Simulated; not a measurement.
# PrO2: single point with PBE

Crystal: PrO2.

```
CELL_PARAMETERS angstrom
0.00000 2.69050 2.69050
2.69050 0.00000 2.69050
2.69050 2.69050 0.00000
ATOMIC_POSITIONS crystal
Pr 0.00424 0.98805 0.99657
O 0.74771 0.73831 0.74392
O 0.24986 0.23677 0.26408
```

The cell isn't the ideal one: atoms moved at random, drawn with an rms of 0.05 Å.

```yaml
Program: an electronic-structure code
Task: single point
Functional: PBE
Potentials_or_basis: built-in PAW
Cutoff: "420 eV (not typed: the program's choice for these potentials)"
k_mesh: 9 × 9 × 9
Occupations: fermi-dirac, width 0.05 eV
Spin: collinear spin, ferromagnetic start
Starting_moments: "[2.0, 0.0, 0.0] μB"
```

The pressure is 5.2 GPa and the band gap on the k mesh is none (metal or under the smearing width). The net moment is 1.00 μB per cell and the absolute moment is 1.41 μB per cell. The site moments are Pr +1.12; O -0.10 μB.

Stress tensor (GPa, compression positive):
```
 5.38 -0.10 -0.30
-0.10  5.35 -0.34
-0.30 -0.34  4.96
```

Levels at points of the mesh, in eV from the Fermi level:
Spin up:
```tsv
k point	band 9	band 10	band 11	band 12	band 13	band 14	band 15	band 16	band 17	band 18
(0.00, 0.00, 0.00)	-5.12	-2.14	-2.05	-1.96	0.17	0.23	0.41	0.46	0.82	0.96
```
Spin down:
| k point | band 10 | band 11 | band 12 | band 13 | band 14 | band 15 |
| --- | --- | --- | --- | --- | --- | --- |
| (0.00, 0.00, 0.00) | -2.05 | -1.96 | -1.87 | 0.96 | 0.97 | 1.03 |

Wall time 110 s on 2 threads of Arm Neoverse V2, on a shared host, peak memory 0.77 GiB.

Caveat: the magnetic or orbital state may not be the lowest; the pressure holds a Pulay correction of +0.7 GPa for the finite cutoff; spin-orbit coupling is left out, which moves the levels of the heavy elements; without U or exact exchange the f levels are misplaced, which can close gaps and shift moments and volumes. The state reached can hang on the start; a lower one may exist.
